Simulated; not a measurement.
## Ni at several levels of theory

One geometry, relaxed with PBE, and single points on it; plane waves with PAW potentials, scalar-relativistic unless the row names spin-orbit coupling. Collinear spin, ending at 0.6 μB a primitive cell. Meshes are on the primitive cell of 1 atom. Gaps are the least over mesh and band path; pressure is positive in compression. Smearing is Gaussian, 0.10 eV.

Space group Fm-3m (No. 225). a = 3.518 Å, b = 3.518 Å, c = 3.518 Å, α = 90.00°, β = 90.00°, γ = 90.00°
| atom | site | symmetry | x | y | z |
| --- | --- | --- | --- | --- | --- |
| Ni | 4a | m-3m | 0.0000 | 0.0000 | 0.0000 |

```csv
level,cutoff (eV),k mesh,gap (eV),pressure (GPa),largest moment (μB),rough cost with bands (core-min)
PBE,420,20×20×20,0,0.0,0.68,0.3
```

Task: What do r2SCAN, LDA give on the same cell?

Result:
```json
{"level": "r2SCAN", "cutoff (eV)": "500", "k mesh": "20×20×20", "gap (eV)": "0", "pressure (GPa)": "-6.8", "largest moment (μB)": "0.84", "rough cost with bands (core-min)": "0.8"}
{"level": "LDA", "cutoff (eV)": "420", "k mesh": "20×20×20", "gap (eV)": "0", "pressure (GPa)": "-17.1", "largest moment (μB)": "0.66", "rough cost with bands (core-min)": "0.4"}
```

The state reached may not be the lowest one.

Hardware for the timed run behind this: one thread of Arm Neoverse V1. The host was shared with other jobs. The program was a development build.
